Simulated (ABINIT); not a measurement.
HgS:

```
CELL_PARAMETERS angstrom
0.00000 2.92585 2.92585
2.92585 0.00000 2.92585
2.92585 2.92585 0.00000
ATOMIC_POSITIONS crystal
Hg 0.00000 0.00000 0.00000
S 0.75000 0.75000 0.75000
```

Measurements of this composition are mostly on another form, of space group No. 152.

```yaml
Program: ABINIT 10.8.3 (patched build)
Task: relaxation of cell and atoms
Functional: LDA
Potentials_or_basis: PseudoDojo NC SR LDA v0.4.1 standard
Cutoff: 816 eV
k_mesh: 6 × 6 × 6
Occupations: fermi-dirac, width 0.05 eV
Spin: no spin polarisation
```

At the start: pressure -1.4 GPa; volume 25.05 Å³/atom.

Question: Where does the relaxation end?

Answer: Over 4 steps the energy falls by 2.2 meV/atom and the volume is 24.53 Å³/atom (-2.1 %); space group F-43m (No. 216, to 0.05 Å).

Step by step:
| step | energy change (eV) | largest force (eV/Å) | pressure (GPa) | volume (Å³) |
| --- | --- | --- | --- | --- |
| 1 | 0.0000 | 0.0000 | -1.35 | 50.09 |
| 2 | -0.0016 | 0.0000 | -1.09 | 49.89 |
| 3 | -0.0045 | 0.0000 | 0.03 | 49.04 |
| 4 | -0.0045 | 0.0000 | 0.00 | 49.05 |

Final structure:
```
CELL_PARAMETERS angstrom
0.00000 2.90546 2.90546
2.90546 0.00000 2.90546
2.90546 2.90546 0.00000
ATOMIC_POSITIONS crystal
Hg 0.00000 0.00000 0.00000
S 0.75000 0.75000 0.75000
```

Time and hardware: the LDA cell relaxation behind this (2 atoms in its input) took 1.8 min (wall time) on one thread of Intel Xeon Platinum 8559C (Emerald Rapids). Command: `abinit run.abi > log 2>&1`. The host was shared with other jobs, which can slow a run.
